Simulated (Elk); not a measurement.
**Core levels of Co**

```
Co
1.0
    -1.40232    1.40232    1.40232
     1.40232   -1.40232    1.40232
     1.40232    1.40232   -1.40232
Co
1
Direct
  0.00000 0.00000 0.00000
```

Structure from Materials Project entry mp-2647057 (possibly hypothetical), not relaxed further.

Runs of this kind can end on a higher state of the open shell or of the magnetic order, so this needn't be the ground state of the method.

Level of theory: DFT, PBE, all-electron APW+lo, Dirac cores, scalar-relativistic bands in Elk 11.2.3 with local patches.

Numerical set-up: a Γ-centred 16×16×16 k mesh, Fermi–Dirac smearing of 0.0544 eV, R·Kmax = 8 on the mean sphere radius, lmax = 10, spin-polarised from start moments Co up, ending with a cell moment of 1.75 μB; no run of a second program bears this one out, and levels, gaps and moments can depend on Elk's basis and start.

Levels are Kohn–Sham eigenvalues in eV below the Fermi level. Cores are solved by the Dirac equation on point nuclei, without Breit or QED terms; the bands are scalar-relativistic. These are initial-state values: measured binding energies are usually larger (except deep s levels of the heaviest atoms), while splittings and shifts carry over better.

Co (sphere radius 2.11 bohr, 25.52 e inside): 1s 7584.5, 2s 891.80, 2p1/2 772.69, 2p3/2 757.87, 3s 95.37

What are the spin–orbit splittings of the core shells of Co?

2p 14.8 eV.

The Elk run behind this took 2.5 min on one thread (processor not recorded).
